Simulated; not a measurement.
Cell and atoms are relaxed with the symmetry kept. Start:

```xyz
4
Lattice="1.9651 1.1346 6.4173 -1.9651 1.1346 6.4173 0.0000 -2.2691 6.4173" Properties=species:S:1:pos:R:3 pbc="T T T"
Ga    0.0000    0.0000   19.2047
Ga    0.0000    0.0000    9.6739
P     0.0000    0.0000   12.0328
As    0.0000    0.0000    2.4052
```

These are results of DFT PBEsol, scalar-relativistic, plane waves, PAW, not measurements.

Settings: cutoff 420 eV, Γ-centred mesh 12×12×12 on the computed 4-atom cell, Gaussian smearing of 0.02 eV; no spin polarisation.

Question: What does it relax to?

Answer: The volume drops by 0.12 Å³/atom to 21.34 Å³/atom, and the energy falls by 0.2 meV/atom. Final structure:
```cif
data_structure
_symmetry_space_group_name_H-M 'R3m:H'
_symmetry_Int_Tables_number 160
_cell_length_a 3.9222
_cell_length_b 3.9222
_cell_length_c 19.2259
_cell_angle_alpha 90.000
_cell_angle_beta 90.000
_cell_angle_gamma 120.000
_cell_volume 256.13
loop_
_atom_site_label
_atom_site_type_symbol
_atom_site_symmetry_multiplicity
_atom_site_Wyckoff_symbol
_atom_site_fract_x
_atom_site_fract_y
_atom_site_fract_z
_atom_site_occupancy
Ga1 Ga 3 a 0.00000 0.00000 0.00250 1
Ga2 Ga 3 a 0.33333 0.66667 0.16409 1
P1 P 3 a 0.33333 0.66667 0.04156 1
As1 As 3 a 0.66667 0.33333 0.20853 1
```

Time and hardware: a run of the PBEsol cell relaxation behind this (4 atoms in its input) took 21 s of wall time on 4 threads of Intel Xeon 6975P-C (Granite Rapids), with a peak memory of 0.72 GiB. The command was `dft run input.yaml --threads 4 --pin off --max-ram 8192MiB --backend cpu --events-out ev --progress --plain --runs-dir out`. The host was shared, and the program was a development build.
